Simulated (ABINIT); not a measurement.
A calculation with ABINIT 10.8.3 (patched build) of MoP2 (native input, structure from a POSCAR):

Contents of run.abi:

```
pp_dirpath "./"
pseudos "Mo.GGA_PBE-JTH.xml, P.GGA_PBE-JTH.xml"

structure "poscar:POSCAR"
natom 6
chkprim 0
chksymtnons 0
tolsym 1.0e-6

ecut 20.0
pawecutdg 40.0
pawxcdev 0

kptopt 1
ngkpt 9 9 6
nshiftk 1
shiftk 0.0 0.0 0.0

ixc 11

nband 29
occopt 3
tsmear 0.05 eV

nstep 100
tolvrs 1.0e-9

iomode 3
prtwf 0
prtden 0
prteig 0
prtebands 0
enunit 2
```

File POSCAR:

```
MoP2
1.0
    1.5816962839     -5.5984783355      0.0000000000
    1.5816962839      5.5984783355      0.0000000000
    0.0000000000      0.0000000000      4.9944228700
Mo P
2 4
Direct
    0.0935250400      0.9064749600      0.9990660400  Mo
    0.9064749600      0.0935250400      0.4990660400  Mo
    0.7003533300      0.2996466700      0.6957075300  P
    0.2996466700      0.7003533300      0.1957075300  P
    0.4308797000      0.5691203000      0.8802274400  P
    0.5691203000      0.4308797000      0.3802274400  P
```

Potentials or basis: JTH PAW PBE v2.0.

The run is started by

```bash
$ mpirun --bind-to none -np 4 abinit run.abi > log 2>&1
```

The cell is a database's computed one.

**Question.** Write the same calculation in another form: ASE script, Cartesian positions.

**Answer.** As run:

The input run.py:

```python
import json, os
import numpy as np
from ase.units import GPa
from ase.calculators.abinit import Abinit, AbinitProfile
from ase.io import read

atoms = read('MoP2.xyz')

profile = AbinitProfile(command='mpirun --bind-to none -np 4 abinit', pp_paths=[os.path.abspath('pseudos')])
params = dict(
    pps='pawxml', xc='PBE',
    chksymtnons=0,
    tolsym=1e-06,
    ecut=544.2277,
    pawecutdg=1088.4554,
    pawxcdev=0,
    kptopt=1,
    ngkpt=[9, 9, 6],
    nshiftk=1,
    shiftk=[0.0, 0.0, 0.0],
    ixc=11,
    nband=29,
    occopt=3,
    tsmear=0.05,
    nstep=100,
    tolvrs=1e-09,
    prtwf=0,
    prtden=0,
)

atoms.calc = Abinit(profile=profile, directory='run', **params)
energy = atoms.get_potential_energy()
forces = atoms.get_forces()
stress = atoms.get_stress()
print(f'energy {energy:.6f} eV')
print('forces (eV/A)')
print(np.round(forces, 5))
print('stress (GPa, Voigt, tension positive)', np.round(stress / GPa, 4))
json.dump(dict(energy=energy, forces=forces.tolist(), stress=stress.tolist(), cell=atoms.cell.tolist(), frac=atoms.get_scaled_positions(wrap=False).tolist()), open('results.json', 'w'))
```

MoP2.xyz

```xyz
6
Lattice="1.5816962839 -5.5984783355 0.0000000000 1.5816962839 5.5984783355 0.0000000000 0.0000000000 0.0000000000 4.9944228700" Properties=species:S:1:pos:R:3 pbc="T T T"
Mo     1.5816962839      4.5512825150      4.9897582788
Mo     1.5816962839     -4.5512825150      2.4925468438
P      1.5816962839     -2.2433475549      3.4746575987
P      1.5816962839      2.2433475549      0.9774461637
P      1.5816962839      0.7739370042      4.3962280571
P      1.5816962839     -0.7739370042      1.8990166221
```

Potentials or basis: JTH PAW PBE v2.0.

Run with:

```sh
$ python run.py
```

Both were run:

|  | native input, structure from a POSCAR | ASE script, Cartesian positions |
| --- | --- | --- |
| Pressure | 1.4 GPa | 1.4 GPa |
| Largest force | 0.324 eV/Å | 0.324 eV/Å |
| Band gap on the k mesh | none (metal or under the smearing width) | none (metal or under the smearing width) |
| Valence electrons inside the program's atomic spheres | Mo 11.36; P 1.58, 1.59 | Mo 11.36; P 1.58, 1.59 |

Keys that steer only the numerical path or the files written may differ.

Two timed runs behind this (PBE single point; inputs of 6 atoms) took 1.8 min of wall time each, on 4 MPI ranks of Arm Neoverse V1. The hosts were shared, so the times are rough.
